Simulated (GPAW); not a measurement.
Input of a GPAW 26.7.0 run:

Contents of run.py:

```python
from ase.calculators.mixing import SumCalculator
from ase.eos import EquationOfState
from ase.io import Trajectory, read
from ase.units import GPa
from dftd4.ase import DFTD4
from gpaw import GPAW, PW

atoms = read('POSCAR')

traj = Trajectory('eos.traj', 'w')
volumes, energies = [], []
for x in [0.94, 0.96, 0.98, 1.0, 1.02, 1.04, 1.06]:
    a = atoms.copy()
    a.set_cell(atoms.cell * x**(1 / 3), scale_atoms=True)
    calc = GPAW(mode=PW(600),
                xc='MGGA_X_SCAN+MGGA_C_SCAN',
                kpts={'size': (6, 6, 6), 'gamma': True},
                occupations={'name': 'fermi-dirac', 'width': 0.05},
                nbands=18,
                convergence={'density': 1e-05, 'energy': 1e-05},
                maxiter=150,
                txt=f'eos-{x:.2f}.txt')
    a.calc = SumCalculator([calc, DFTD4(method='scan')])
    energies.append(a.get_potential_energy())
    volumes.append(a.get_volume())
    p = -a.get_stress()[:3].mean() / GPa
    calc.write(f'eos-{x:.2f}.gpw')
    traj.write(a)
    print(f'{x:.2f} {volumes[-1]:10.4f} A^3 {energies[-1]:14.6f} eV {p:9.3f} GPa', flush=True)

v0, e0, B = EquationOfState(volumes, energies, eos='birchmurnaghan').fit()
print(f'V0 = {v0:.4f} A^3, E0 = {e0:.6f} eV, B0 = {B / GPa:.2f} GPa')
```

File POSCAR:

```
HgTe
1.0
    0.0000000000      3.2145000000      3.2145000000
    3.2145000000      0.0000000000      3.2145000000
    3.2145000000      3.2145000000      0.0000000000
Hg Te
1 1
Direct
    0.0000000000      0.0000000000      0.0000000000
    0.7500000000      0.7500000000      0.7500000000
```

Potentials or basis: GPAW PAW data sets (gpaw-data 1.2.1), pw.

Run with:

```console
$ OMP_NUM_THREADS=1 python run.py
```

Question: What does it give for the equilibrium volume?

Answer: 33.80 Å³/atom (rough: see the caveat).

Question: What does it give for the bulk modulus?

Answer: 42 GPa (rough).

Energy against volume, from the lowest point:
```
volume (Å³/atom)  energy (meV/atom)
          31.223              30.31
          31.887              15.91
          32.551               6.49
          33.215               1.32
          33.880               0.00
          34.544               1.99
          35.208               7.07
```

Caveat: the PAW data sets were made with another functional, which shifts forces and pressure a little. Spin-orbit coupling is left out, which matters for the levels of Hg, Te.

Run time: the SCAN+D4 equation of state behind this (2 atoms in its input) took 5.3 min of wall time on one thread of Intel Xeon 6975P-C (Granite Rapids). The host was shared with other jobs, which can slow a run.
